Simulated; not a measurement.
**CaF2: the effect of functional**

CaF2:

```
CELL_PARAMETERS angstrom
3.53250 0.00000 0.00000
0.00000 4.16744 0.00000
0.00000 0.00000 5.97778
ATOMIC_POSITIONS crystal
Ca 0.00000 0.85503 0.20191
Ca 0.00000 0.14497 0.70191
F 0.50000 0.91036 0.48008
F 0.00000 0.36682 0.35101
F 0.00000 0.63318 0.85101
F 0.50000 0.08964 0.98008
```

The cell comes from a database or a generator and needn't be the stable form of this composition.

Alike in all runs:

```yaml
Program: an electronic-structure code
Task: band structure
Potentials_or_basis: all-electron LAPW, scalar-relativistic
Basis_error_allowed: 0.002 eV/atom
k_mesh: 8 × 7 × 5
Occupations: fermi-dirac, width 0.05 eV
Spin: no spin polarisation
```

Q: One run gave: gap on the mesh 5.95 eV; pressure -7.6 GPa; largest force 0.20 eV/Å. Which functional did it use?
A. r2SCAN
B. PBEsol
C. LDA

A: C.

| functional | cutoff | gap on the mesh (eV) | pressure (GPa) | largest force (eV/Å) |
| --- | --- | --- | --- | --- |
| PBEsol | 271 eV (chosen from the basis error) | 6.16 | -3.6 | 0.11 |
| LDA | 271 eV (chosen from the basis error) | 5.95 | -7.6 | 0.20 |
| r2SCAN | 270 eV (chosen from the basis error) | 6.95 | -3.0 | 0.08 |

Wall times with 6 atoms in the input: LDA band structure, 50 s; r2SCAN band structure, 54 s; PBEsol band structure, 55 s. They ran on 4 threads of Intel Xeon at 2.5 GHz (Skylake/Cascade Lake). This isn't a like-for-like benchmark. The hosts were shared with other jobs. The program was a development build.
